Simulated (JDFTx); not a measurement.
Crystal: YS.

```xyz
2
Lattice="0.0000 2.7437 2.7437 2.7437 0.0000 2.7437 2.7437 2.7437 0.0000" Properties=species:S:1:pos:R:3 pbc="T T T"
Y     2.7437    2.7437    2.7437
S     0.0000    0.0000    0.0000
```

```yaml
Program: JDFTx 1.7.0 (patched build)
Task: single point
Functional: PBEsol
Potentials_or_basis: PseudoDojo-SR-PBEsol-0.4.1-standard with smoothed tails
Cutoff: 980 eV
Density_cutoff: 7837 eV
k_mesh: 8 × 8 × 8
Occupations: fermi-dirac, width 0.05 eV
Spin: no spin polarisation
```

On this cell: pressure -1.4 GPa; largest force zero by symmetry; band gap on the k mesh none (metal or under the smearing width).

The same run follows on a disturbed copy (atoms moved at random, drawn with an rms of 0.05 Å):

```
Y S
1.0
     0.00000    2.74365    2.74365
     2.74365    0.00000    2.74365
     2.74365    2.74365    0.00000
Y S
1 1
Direct
  0.49795 0.50090 0.49032
  0.99014 0.01013 0.00429
```

What changes?

The energy (extrapolated to zero smearing) moves by +8.1 meV/atom; pressure -1.2 GPa; largest force 0.487 eV/Å; band gap on the k mesh none (metal or under the smearing width).

Forces on the atoms (eV/Å):
```
Y    0.471  0.123  0.028
S   -0.471 -0.123 -0.028
```

Stress tensor (GPa, compression positive):
```
-0.84 -0.03 -0.01
-0.03 -1.39  0.00
-0.01  0.00 -1.43
```

Run times: of two timed runs behind this (PBEsol single point; inputs of 2 atoms), the shorter needed 56 s of wall time and the longer 8.2 min, on one thread of Arm Neoverse V2. Launch command: `jdftx -c 1 -i YS.in -o YS.out`. The hosts were shared with other jobs.
